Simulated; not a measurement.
**Does relaxation matter for the field gradients of Na2SO4?**

Start: an entry of the Crystallography Open Database (COD), taken as it stands.

```cif
data_Na2SO4
_symmetry_space_group_name_H-M 'Fddd:1'
_symmetry_Int_Tables_number 70
_cell_length_a 5.8680
_cell_length_b 9.8290
_cell_length_c 12.3020
_cell_angle_alpha 90.000
_cell_angle_beta 90.000
_cell_angle_gamma 90.000
loop_
_atom_site_label
_atom_site_type_symbol
_atom_site_symmetry_multiplicity
_atom_site_Wyckoff_symbol
_atom_site_fract_x
_atom_site_fract_y
_atom_site_fract_z
Na Na 16 f 0.2500 0.4334 0.2500
S S 8 b 0.7500 0.7500 0.7500
O O 32 h 0.6043 0.6612 0.8178
```

One atom of each set is listed; the run and its k-mesh use a cell of 14 atoms with edges of 7.87, 6.81, 5.72 Å.

Computed with an electronic-structure code: DFT, PBE, plane waves and PAW, scalar-relativistic, 420 eV cutoff, Γ-centred 5×5×5 k-points, Fermi–Dirac smearing 0.02 eV.

The largest force at the start is 0.99 eV/Å. Relaxing the ions at fixed cell moves them by 0.018 Å at most (atom 7, O) and 0.015 Å rms. End positions:

Na (0.2500, 0.4347, 0.2500)
S (0.7500, 0.7500, 0.7500)
O (0.6028, 0.6600, 0.8186)

| site | moved (Å) | first shell before | first shell after | V_zz before (10²¹ V/m²) | η before |
| --- | --- | --- | --- | --- | --- |
| Na | 0.013 | 6 O at 2.33–2.54 Å | 6 O at 2.32–2.52 Å | -1.13 | 0.63 |
| S | 0.000 | 4 O at 1.48 Å | 4 O at 1.50 Å | 0.33 | 0.54 |
| O | 0.018 | 1 S at 1.48 Å | 1 S at 1.50 Å | 12.95 | 0.11 |

Q: How do the gradients change?

A: 

| site | V_zz after | η after | change of V_zz |
| --- | --- | --- | --- |
| Na | -1.15 | 0.56 | -0.02 |
| S | 0.31 | 0.60 | -0.02 |
| O | 13.63 | 0.10 | +0.68 |

The largest change of V_zz is on O, from 12.95 to 13.63. In per cent, |V_zz| changes by +2 on Na, +5 on O (all sites that start above 0.5).

Before: At this cell the principal stresses reach 5 GPa in size with PBE, which can matter for small gradients.

Timing: of two timed runs behind this (inputs of 14 atoms), the shorter took 24 s of wall time and the longer 56 s, on one thread of Arm Neoverse V1. Launch command: `dft run input.yaml --threads 1 --pin off --max-ram 2560MiB --backend cpu --events-out ev --progress --plain --runs-dir out`. The hosts were shared with other jobs. The program was a development build.
